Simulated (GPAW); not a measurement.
# TaP (I4_1md) in GPAW: reference runs

Reference runs on TaP: the cell as given.

Everything below comes from runs of GPAW 26.7.0. Logs are shortened: lines on timing, memory, paths and dates and some standing lists are left out, and cuts for length are marked. The log counts tension as positive stress, the text compression.

### Step 1. The crystal as given

The structure is tetragonal, space group I4_1md (No. 109). Conventional cell: a = 3.325 Å, b = 3.325 Å, c = 11.401 Å, α = 90.00°, β = 90.00°, γ = 90.00°. Ta (site symmetry 2mm) is surrounded by 6 P at 2.53 to 2.54 Å. P (site symmetry 2mm) is surrounded by 6 Ta at 2.53 to 2.54 Å.

The cell is a database's computed one.

### Step 2. Single point, PBE

run.py reads:

```python
from ase import Atoms
from ase.dft.bandgap import bandgap
from ase.io import write
from ase.units import Bohr, GPa
from gpaw import GPAW, PW
from gpaw.elf import elf_from_dft_calculation

atoms = Atoms(['Ta', 'Ta', 'P', 'P'],
              cell=[[-1.6624996, 1.6624996, 5.70069652],
                    [1.6624996, -1.6624996, 5.70069652],
                    [1.6624996, 1.6624996, -5.70069652]],
              scaled_positions=[[0.74958442, 0.74958442, 0.0],
                                [0.49958442, 0.99958442, 0.5],
                                [0.16641757, 0.16641757, 0.0],
                                [0.91641757, 0.41641757, 0.5]],
              pbc=True)

calc = GPAW(mode=PW(600),
            xc='PBE',
            kpts={'size': (11, 11, 11), 'gamma': True},
            occupations={'name': 'fermi-dirac', 'width': 0.05},
            nbands=34,
            convergence={'density': 1e-05, 'energy': 1e-05},
            maxiter=150,
            txt='gpaw.txt')
atoms.calc = calc
energy = atoms.get_potential_energy()
forces = atoms.get_forces()
stress = atoms.get_stress()
calc.write('gs.gpw')
write('result.traj', atoms)
print(f'Energy: {energy:.6f} eV')
print('Forces (eV/A):')
print(forces.round(4))
print('Stress (GPa):', (stress / GPa).round(3))
print('Fermi level:', round(calc.get_fermi_level(), 4), 'eV')
print(f'Gap: {bandgap(calc)[0]:.4f} eV, direct: {bandgap(calc, direct=True)[0]:.4f} eV')

# fields on the real-space grid
write('density.cube', atoms, data=calc.get_pseudo_density() * Bohr**3)
write('potential.cube', atoms, data=calc.get_electrostatic_potential())
write('elf.cube', atoms, data=elf_from_dft_calculation(calc).data)
```

Potentials or basis: GPAW PAW data sets (gpaw-data 1.2.1), pw.

Started as:

```console
$ OMP_NUM_THREADS=1 python run.py
```

gpaw.txt:

```text
__  _  _
 | _ |_)|_||  |
 |__||  | ||/\| - 26.7.0

Input parameters:
  mode=PW(ecut=600.0),
  convergence={'density': 1e-05, 'energy': 1e-05},
  kpts=MonkhorstPack(size=(11, 11, 11), gamma=True),
  maxiter=150,
  nbands=34,
  occupations=Occupations(name='fermi-dirac', width=0.05),
  xc=XC(name='PBE')

Diagonalizing LCAO Hamiltonian
Converting LCAO to pw mode

       Ta

        P  Ta

       P

Atoms  # Å, Bohr magnetons
|   | symbol |         x |         y |        z |    initial magnetic moments |
|---|--------|-----------|-----------|----------|-----------------------------|
| 0 |     Ta |  0.000000 | -0.000000 | 8.546307 | ( 0.0000,  0.0000,  0.0000) |
| 1 |     Ta |  1.662500 | -0.000000 | 5.695958 | ( 0.0000,  0.0000,  0.0000) |
| 2 |      P | -0.000000 |  0.000000 | 1.897392 | ( 0.0000,  0.0000,  0.0000) |
| 3 |      P |  0.000000 |  1.662500 | 4.747740 | ( 0.0000,  0.0000,  0.0000) |

Unit cell  # Å
| periodic |         x |         y |         z |  lengths |     angles |
|----------|-----------|-----------|-----------|----------|------------|
|      yes | -1.662500 |  1.662500 |  5.700697 | 6.166502 | 148.718864 |
|      yes |  1.662500 | -1.662500 |  5.700697 | 6.166502 | 148.718864 |
|      yes |  1.662500 |  1.662500 | -5.700697 | 6.166502 |  44.825289 |

Number of symmetries: 4
Symmetry operations  # r_c * U_cc + t_c -> r_c
|   | kind |            matrix            |
|---|------|------------------------------|
| 0 |  σ   |  1, 1, 1,  0, 0,-1,  0,-1, 0 |
| 1 |  E   |  1, 0, 0,  0, 1, 0,  0, 0, 1 |
| 2 |  C2  |  0, 1, 0,  1, 0, 0, -1,-1,-1 |
| 3 |  σ   |  0, 0,-1,  1, 1, 1, -1, 0, 0 |

BZ-sampling:
  Number of BZ points: 1331
  Number of IBZ points: 216

  Monkhorst-Pack size: [11, 11, 11]
  Monkhorst-Pack shift: [0, 0, 0]

K-points  # in reciprocal-cell coordinates
|     |                                coordinates |     weight |
|-----|--------------------------------------------|------------|
|   0 | (  0.00000000,   0.00000000,   0.00000000) | 0.00075131 |
|   1 | (  0.09090909,  -0.09090909,  -0.09090909) | 0.00150263 |
|   2 | (  0.09090909,  -0.09090909,   0.00000000) | 0.00300526 |
|   3 | (  0.09090909,  -0.09090909,   0.09090909) | 0.00150263 |
|   4 | (  0.09090909,   0.00000000,  -0.09090909) | 0.00300526 |
|   5 | (  0.09090909,   0.00000000,   0.00000000) | 0.00300526 |
|   6 | (  0.09090909,   0.09090909,  -0.09090909) | 0.00150263 |
|   7 | (  0.18181818,  -0.18181818,  -0.18181818) | 0.00150263 |
|   8 | (  0.18181818,  -0.18181818,  -0.09090909) | 0.00300526 |
|   9 | (  0.18181818,  -0.18181818,   0.00000000) | 0.00300526 |
| ... |                                            |            |
| 215 | (  0.45454545,   0.45454545,   0.45454545) | 0.00601052 |

Plane wave coefficients: 2131
Cutoff: 600.0 eV

Spin-components: 1 (collinear spins)
Bands:           34
Projectors:      22
Spin-degeneracy: 2
Datatype:        complex128

Parallelization:
  kpt:    1
  domain: 1
  band:   1

Density:
  Valence electrons: 36.0
  Components: 1
  Grid points: [35 35 35]
  Charge: 0.0  # |e|

Potential:
  Grid points: [35 35 35]

species:
  Ta:
    name:    Tantalum
    Z:       73.0
    valence: 13
    core:    60
    charge:  0.0  # [|e|]
    compensation charges:
      type: gauss
      rc: 0.42  # [Å]
      lmax: 2
    cutoffs:
      filter: 2.36  # [Å]
      core: 3.45  # [Å]
    projectors
    | kind |    occ | energy [eV] | rcut [Å] |
    |------|--------|-------------|----------|
    |   5s |  2.000 |     -72.790 |    1.365 |
    |   6s |  2.000 |      -5.429 |    1.365 |
    |   5p |  6.000 |     -39.427 |    1.349 |
    |   6p |  0.000 |      -1.396 |    1.349 |
    |   5d |  3.000 |      -3.603 |    1.307 |
    |    d |        |      23.609 |    1.307 |

    Using partial waves for Ta as LCAO basis

  P:
    name:    Phosphorus
    Z:       15.0
    valence: 5
    core:    10
    charge:  0.0  # [|e|]
    compensation charges:
      type: gauss
      rc: 0.30  # [Å]
      lmax: 2
    cutoffs:
      filter: 1.69  # [Å]
      core: 1.81  # [Å]
    projectors
    | kind |    occ | energy [eV] | rcut [Å] |
    |------|--------|-------------|----------|
    |   3s |  2.000 |     -13.968 |    0.953 |
    |   3p |  3.000 |      -5.506 |    0.953 |
    |    s |        |      13.244 |    0.953 |
    |    p |        |      21.705 |    0.953 |
    |    d |        |       0.000 |    0.953 |

    Using partial waves for P as LCAO basis

Reference energy: -866950.710119  # eV

eigensolver:
  PPCG
  Converge bands: occupied
  niter=2

density mixing:
  MSR1-Mixer
  Pratt-step length: 0.05
  Maximum mixing coefficient: 0.75
  Old densities: 10
  SVD Regularization: 0.005
  Good broyden scale: 1.0
  Trust region scale: 1.0
  Backstep threshold: 4.0
  History deletion threshold: 6.0
  Fourier metric: weight=20.0, sigma=0.015

occupation numbers:
  Fermi-Dirac:
    width: 0.0500  # eV

poisson solver:
  ecut: 4800.0  # eV

xc functional:
  name: PBE with 2 nearest neighbor stencil

convergence criteria:
- Maximum integral of absolute [dens]ity change: 1e-05 electrons / valence electron
- Maximum [total energy] change in last 3 cyles: 1e-05 eV / valence electron
- Maximum integral of absolute [eigenst]ate change: 4e-08 eV^2 / valence electron
maximum number of iterations: 150

SCF iterations
|iter     | |      energy | eigst |  dens |
|---------|-|-------------|-------|-------|
|iter:   1| |  -34.690736 | +0.27 |       |
|iter:   2| |  -34.604586 | -2.15 | -1.19 |
|iter:   3| |  -34.242086 | -1.55 | -1.23 |
|iter:   4| |  -34.254918 | -3.31 | -1.78 |
|iter:   5| |  -34.261149 | -3.57 | -2.09 |
|iter:   6| |  -34.261140 | -4.98 | -3.00 |
|iter:   7| |  -34.261157c| -6.38 | -3.77 |
|iter:   8| |  -34.261139c| -6.81 | -3.59 |
|iter:   9| |  -34.261139c| -7.73c| -4.28 |
|iter:  10| |  -34.261139c| -8.37c| -5.08c|

Converged in 10 steps
Energy contributions relative to reference atoms: (reference = -866950.710119)

Energy contributions:
  Kinetic:          30.991318
  Coulomb:         -30.459900
  Zero:             -0.519850
  External:          0.000000
  Xc:              -34.270698
  Entropy:          -0.004020
  Spinorbit:         0.000000
  ----------------------------
  Free energy:     -34.263149
  Extrapolated:    -34.261139

dipole moment: (-7.739276, -13.144073, 64.576978)  # |e|*Ang

Fermi level: 11.498
Eigenvalues  # (at kpt = [0.000, 0.000, 0.000])
| band index |      eig [eV] | occ [0-2] |
|------------|---------------|-----------|
|          0 |       -56.384 |     2.000 |
|        ... |               |           |
|         10 |         4.474 |     2.000 |
|         11 |         8.140 |     2.000 |
|         12 |         8.980 |     2.000 |
|         13 |         8.980 |     2.000 |
|         14 |         9.026 |     2.000 |
|         15 |         9.535 |     2.000 |
[... 8 lines left out ...]
|         24 |        15.856 |     0.000 |
|         25 |        15.856 |     0.000 |
|        ... |               |           |
|         33 |        24.058 |     0.000 |

No gap
No difference between direct/indirect transitions

Forces  # eV/Ang
|       x |       y |        z |
|---------|---------|----------|
| 0.00000 | 0.00000 | -0.01302 |  # Ta   0
| 0.00000 | 0.00000 | -0.01189 |  # Ta   1
| 0.00000 | 0.00000 |  0.01217 |  # P    2
| 0.00000 | 0.00000 |  0.01278 |  # P    3

Stress tensor  # eV/Ang^3
|         x |         y |         z |
|-----------|-----------|-----------|
| -0.016275 |  0.000000 |  0.000000 |
|  0.000000 | -0.016276 |  0.000000 |
|  0.000000 |  0.000000 | -0.011271 |

# Writing to gs.gpw (mode='')
```

Wall time 11 min (1 thread of Arm Neoverse V2, shared host); peak memory 0.55 GiB.

Results:

```yaml
Free_energy: -34.2631 eV
Pressure: 2.3 GPa
Largest_force: 0.013 eV/Å
Band_gap_on_the_k_mesh: none (metal or under the smearing width)
```

Forces on the atoms (eV/Å):
```
Ta   0.000  0.000 -0.013
Ta   0.000  0.000 -0.012
P    0.000  0.000  0.012
P    0.000  0.000  0.013
```

Caveat: the program warned that so skewed a cell can give wrong results.
